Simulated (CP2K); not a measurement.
CrN under changes of volume

One of the cells (10.646 Å³/atom); the others are scaled copies at fixed shape and fractional positions:

```
Cr N
1.0
     3.11107    0.00000    0.00000
     1.55553    2.69427    0.00000
     1.55553    0.89809    2.54018
Cr N
1 1
Cartesian
  4.6666 2.6943 1.9051
  0.0000 0.0000 0.0000
```

The cell comes from a database or a generator and needn't be the stable form of this composition.

| Quantity | Value |
| --- | --- |
| Program | CP2K 2026.2 |
| Functional | PBEsol |
| Potentials or basis | GTH_POTENTIALS Cr GTH-PBE-q14; POTENTIAL_UZH N GTH-PBE-q5; TZVP-MOLOPT-SR-GTH, TZVP-MOLOPT-PBE-GTH basis |
| Density cutoff | 6803 eV |
| k mesh | 10 × 10 × 10 |
| Occupations | fermi-dirac, width 0.05 eV |
| Spin | collinear spin, ferromagnetic start |
| Starting moments | [3.0, 0.0] μB |

```csv
volume (Å³/atom),energy over the lowest point (meV/atom),pressure (GPa),moment (μB per cell)
10.007,?,?,?
10.220,0.00,1.7,1.88
10.433,0.93,-3.0,1.92
10.646,7.69,-7.1,1.97
10.859,19.39,-10.8,2.02
11.072,35.76,-14.1,2.05
11.285,56.65,-17.2,2.08
```

Question: What does the run at 10.007 Å³/atom give?

Answer: Energy over the lowest point 5.88 meV/atom; pressure 6.9 GPa; moment 1.83 μB per cell.

Worked out: A Birch-Murnaghan fit of order 3 (a polynomial in V^(-2/3)) to the other rows has its minimum at 10.29 Å³/atom with B0 = V·E''(V) = 215 GPa and B' = 3.1. It gives 5.02 meV/atom at 10.007 Å³/atom, against the run's 5.88, and -dE/dV = 6.2 GPa, against 6.9. A parabola through the other rows of the moment, of slope 0.269 μB per Å³/atom there, extrapolates to 1.82 μB, against the run's 1.83.

Energies are extrapolated to zero smearing.

Caveats: the potentials were made for another functional, which shifts forces and pressure; the basis of atomic orbitals isn't converged, which shifts pressures, moduli and gaps; a cell with one magnetic atom can't hold antiferromagnetic order, which such compounds often take.

Cost: 7 timed runs behind this (PBEsol single point; inputs of 2 atoms) took 2.1 to 4 min of wall time each (median 2.7 min), on one thread of Arm Neoverse V2. Launch command: `OMP_NUM_THREADS=1 cp2k.psmp -i crn_eos.inp -o crn_eos.out`. The hosts were shared with other jobs, which can slow a run.
